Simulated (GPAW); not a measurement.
## Nb3In: energy against volume and a worked fit

```yaml
crystal:
  lattice:
    - [5.30300, 0.00000, 0.00000]
    - [0.00000, 5.30300, 0.00000]
    - [0.00000, 0.00000, 5.30300]
  atoms:
    - { symbol: In, position: [0.50000, 0.50000, 0.50000] }
    - { symbol: In, position: [0.00000, 0.00000, 0.00000] }
    - { symbol: Nb, position: [0.00000, 0.50000, 0.25000] }
    - { symbol: Nb, position: [0.00000, 0.50000, 0.75000] }
    - { symbol: Nb, position: [0.50000, 0.25000, 0.00000] }
    - { symbol: Nb, position: [0.75000, 0.00000, 0.50000] }
    - { symbol: Nb, position: [0.50000, 0.75000, 0.00000] }
    - { symbol: Nb, position: [0.25000, 0.00000, 0.50000] }
```

The cell was scaled at fixed shape and fractions and run with GPAW, the program's PAW data sets (release 1.2.1) made for this functional, cutoff 600 eV; LDA, k mesh 4 × 4 × 4 on the cell of 8 atoms, fermi-dirac occupations of 0.05 eV, no spin polarisation, no spin-orbit coupling. Energies are those that the program minimises, any entropy of the smearing included. For a metal such a mesh isn't converged to the digits shown.

```tsv
V (Å³/atom)	energy over the lowest row (meV/atom)
17.5228	0.00
17.8956	?
18.2684	10.82
18.6412	27.52
19.0141	50.68
19.3869	79.67
19.7597	113.84
```

Question: Fit the third-order Birch-Murnaghan form, give V0, B0 and B′, and predict the energy left open.

Answer: With y = (V0/V)^(2/3), E = E0 + (9 V0 B0/16) [(y - 1)³ B′ + (y - 1)² (6 - 4y)]. Least squares through the rows shown give V0 = 17.6481 Å³/atom, E0 = -0.50 meV, B0 = 176.8 GPa (1 eV/Å³ = 160.218 GPa) and B′ = 4.25, with a largest miss of 0.02 meV. At V = 17.8956 the form with these constants gives 1.37 meV; the run gave 1.37 meV an atom.

Run time: the LDA equation of state behind this (8 atoms in its input) needed 6.3 min on one thread of Intel Xeon 6975P-C (Granite Rapids). The host was shared, so the time is rough.
